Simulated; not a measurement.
# Rb₂O: course of a relaxation

These are results of an electronic-structure code, DFT PBE, scalar-relativistic, plane waves, PAW, not measurements. Run with 420 eV cutoff, 8×8×8 k-mesh, Gaussian smearing of 0.02 eV, no spin polarisation.

What was changed: relaxed at 25 GPa.

Other phases may be more stable at this pressure.

Input:

```yaml
crystal:
  lattice:
    - [0.0, 3.0487300107, 3.0487300107]
    - [3.0487300107, 0.0, 3.0487300107]
    - [3.0487300107, 3.0487300107, 0.0]
  atoms:
    - { symbol: Rb, position: [0.25, 0.25, 0.25] }
    - { symbol: Rb, position: [0.75, 0.75, 0.75] }
    - { symbol: O, position: [0.0, 0.0, 0.0] }
basis:
  ecutwfc: 420
kpoints:
  mp_grid: { grid: [8, 8, 8] }
hamiltonian:
  xc: pbe
scf:
  occupations: { method: gaussian, width: 0.02 }
output:
  forces: true
  stress: true
  eigenvalues: true
relax:
  adjacent_minimum: "off"
  f_tol: 0.008
  max_steps: 50
  cell: { stress_tol: 0.08, p_target: 25.0 }
```

F is the free energy. Steps run on the plane waves of an earlier cell, but the last one, and at times one on the way, on a freshly chosen basis, so a repeated geometry can differ a little in energy. The relaxation lowers the enthalpy F + PV at the target pressure, so F itself can rise.

At step 2 F + PV rises: a step can overshoot before the optimiser corrects it.

Steps:

```tsv
step	F − F(1) (eV)	largest force component (eV/Å)	V (Å³/atom)	P (GPa)
1	0.0000	0.000	18.891	18.61
2	1.3145	0.000	16.272	37.50
3	0.3856	0.000	17.916	24.27
4	0.4346	0.000	17.809	24.98
5	0.4378	0.000	17.809	24.86
6	0.4473	0.000	17.788	25.00
7	0.4474	0.000	17.788	25.00
```

Relaxed structure:

```xyz
3
Lattice="0.0000 2.9882 2.9882 2.9882 0.0000 2.9882 2.9882 2.9882 0.0000" Properties=species:S:1:pos:R:3 pbc="T T T"
Rb    1.4941    1.4941    1.4941
Rb    4.4823    4.4823    4.4823
O     0.0000    0.0000    0.0000
```

Symmetry: Fm-3m, No. 225, cubic system. Conventional cell: a = 5.976 Å, b = 5.976 Å, c = 5.976 Å, α = 90.00°, β = 90.00°, γ = 90.00°. Around Rb (site symmetry -43m) lie 4 O at 2.59 Å. O (site symmetry m-3m) has 8 Rb at 2.59 Å as nearest neighbours.

The run converged. The run took about 13 core-seconds.